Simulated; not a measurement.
**Zr2Rh: pressure against volume**

Zr2Rh, I4/mcm, a = 6.452 Å, c = 5.534 Å. The structure is a COD entry; whether it is the stable form wasn't checked. The program: PBEsol, PAW, 420 eV, Γ-centred 8×8×8 mesh on 6 atoms, Gaussian smearing 0.10 eV; no spin polarisation. Shape and atoms are relaxed at each volume; pressure is positive in compression.

```
V (Å³/atom) P (GPa)
     16.893    22.98
     17.469    15.79
     18.045     9.65
     18.621     4.40
     19.197    -0.02
     19.773    -3.71
     20.349    -6.90
     21.116        ?
```

Question: Take V0 = 19.197 Å³/atom, count pressures from its P0 = -0.02 GPa, fit the third-order Birch–Murnaghan form to the other rows, and predict the missing pressure.

Answer: With the Eulerian strain f = ½[(V0/V)^(2/3) − 1] and y = (P − P0)/[3f(1 + 2f)^(5/2)], the form is the line y = B0 + 1.5 B0 (B0′ − 4) f. Rows (f, y): 0.04449, 139.2; 0.03245, 138.8; 0.02106, 138.1; 0.01026, 136.5; -0.00976, 132.4; -0.01905, 132.7. Means f = 0.01324, y = 136.28; Σ(Δf)² = 0.002987, ΣΔfΔy = 0.3581; the slope is their ratio. y = 134.7 + 119.9 f GPa, so B0 = 134.7 GPa and B0′ = 4 + 2 × (119.9)/(3 × 134.7) = 4.59. At V = 21.116, f = -0.03077, y = 131.01 and P = -10.34 GPa. The run gave -10.14 GPa, so the fit is 0.20 GPa too low, 0.6 % of the span of the series, against an rms of 0.06 GPa on the fitted rows. The row lies outside the fitted range. The points of y bend away from a line: a fourth-order term fitted to them gives P = -10.23 GPa at this row's volume (the line -10.34, the run -10.14).

Wall times with 6 atoms in the input, where recorded: PBEsol fixed-volume relaxation (7 runs), 83 s to 1.7 min each; PBEsol cell relaxation, 2.3 min. They ran on one thread of Arm Neoverse V1. Launch command: `dft run input.yaml --threads 1 --pin off --max-ram 2560MiB --backend cpu --events-out ev --progress --plain --runs-dir out`. This isn't a like-for-like benchmark. The hosts were shared, and the program was a development build.
